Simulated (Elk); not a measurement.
**Ge: equation of state with LDA**

**Experimental background.**

From “Sub-monolayer structures of Ag overlayers on Ge(111): experimental observations and first-principles study”, 2019, arxiv:1908.00180, for a bulk crystal of Ge: bulk modulus 75.8 GPa.

Crystal: Ge.

```
Ge
1.0
     0.00000    2.82891    2.82891
     2.82891    0.00000    2.82891
     2.82891    2.82891    0.00000
Ge
2
Direct
  0.75000 0.75000 0.75000
  0.50000 0.50000 0.50000
```

```yaml
Program: Elk 11.2.3 (patched build)
Task: equation of state
Functional: LDA
Potentials_or_basis: APW+lo converged
rgkmax: 10
k_mesh: 8 × 8 × 8
Occupations: fermi-dirac, width 0.05 eV
Spin: no spin polarisation
Muffin-tin_radii: Ge 2.16 bohr
gmaxvr: 20
lmaxapw: 10
lmaxo: 8
nrmtscf: 1.5
nxlo: 2
lorbcnd: yes
nempty: 8
epspot: 1e-06
epsengy: 1e-05
maxscl: 120
tforce: yes
```

```
Equilibrium volume                      : 22.22 Å³/atom
Bulk modulus                            : 70 GPa
Pressure derivative of the bulk modulus : 4.3
```

Energy against volume, from the lowest point:
```
volume (Å³/atom)  energy (meV/atom)
          21.281               9.42
          21.733               2.39
          22.186               0.00
          22.639               1.61
          23.092               6.88
          23.545              15.48
          23.997              27.02
```

All runs of the series together: 6.5 min on 2 threads of Arm Neoverse V1, on a shared host.

Against the measured bulk modulus of Ge, 75.8 GPa (quoted in “Sub-monolayer structures of Ag overlayers on Ge(111): experimental observations and first-principles study”, 2019, arxiv:1908.00180), the calculated 70 GPa is off by -7.5 %. The fit is for a static lattice scaled at fixed shape and fixed fractional positions. The cell as given is a measured one (22.64 Å³/atom); LDA puts the equilibrium volume -1.8 % from it, thermal expansion not counted.
